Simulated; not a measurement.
Crystal: TiMo.

```
CELL_PARAMETERS angstrom
1.59357 -2.36042 0.00000
1.59357 2.36042 0.00000
0.00000 0.00000 4.25072
ATOMIC_POSITIONS crystal
Mo 0.00000 0.00000 0.00000
Ti 0.50000 0.50000 0.50000
```

The cell comes from a database or a generator and needn't be the stable form of this composition.

Program: an electronic-structure code. Alike in all runs: task band structure; potentials or basis all-electron LAPW, scalar-relativistic; no spin polarisation; cell as given; k mesh 10 × 10 × 6; smearing fermi-dirac 0.05 eV; basis error allowed 0.001 eV/atom.

Q: Order these runs on this cell by their pressure, lowest first.
A. level PBE; cutoff (eV) 263
B. level PBEsol; cutoff (eV) 262
C. level LDA; cutoff (eV) 262

A: C (-11.4 GPa), B (-6.6 GPa), A (-0.3 GPa).

Run times: 3 timed runs behind this (inputs of 2 atoms) needed 22 to 23 s of wall time each, on one thread of Intel Xeon Platinum 8488C (Sapphire Rapids). The hosts were shared with other jobs. The program was a development build.
